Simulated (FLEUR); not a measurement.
K2Se: equation of state with PBEsol

Crystal: K2Se.

```
CELL_PARAMETERS angstrom
0.00000 3.83800 3.83800
3.83800 0.00000 3.83800
3.83800 3.83800 0.00000
ATOMIC_POSITIONS crystal
Se 0.00000 0.00000 0.00000
K 0.75000 0.75000 0.75000
K 0.25000 0.25000 0.25000
```

```yaml
Program: FLEUR MaX-R8.1 (later development tree)
Task: equation of state
Functional: PBEsol
Potentials_or_basis: all-electron
Basis: FLAPW
Kmax: 4.1 1/bohr
k_mesh: 6 × 6 × 6
Occupations: fermi-dirac, width 0.05 eV
Spin: no spin polarisation
```

The equilibrium volume is 36.74 Å³/atom, the bulk modulus is 17.4 GPa and the pressure derivative of the bulk modulus is 4.4.

Energy against volume, from the lowest point:
```csv
volume (Å³/atom),energy (meV/atom)
35.428,2.66
36.182,0.42
36.936,0.00
37.690,1.22
38.444,3.91
39.197,7.90
39.951,13.06
```
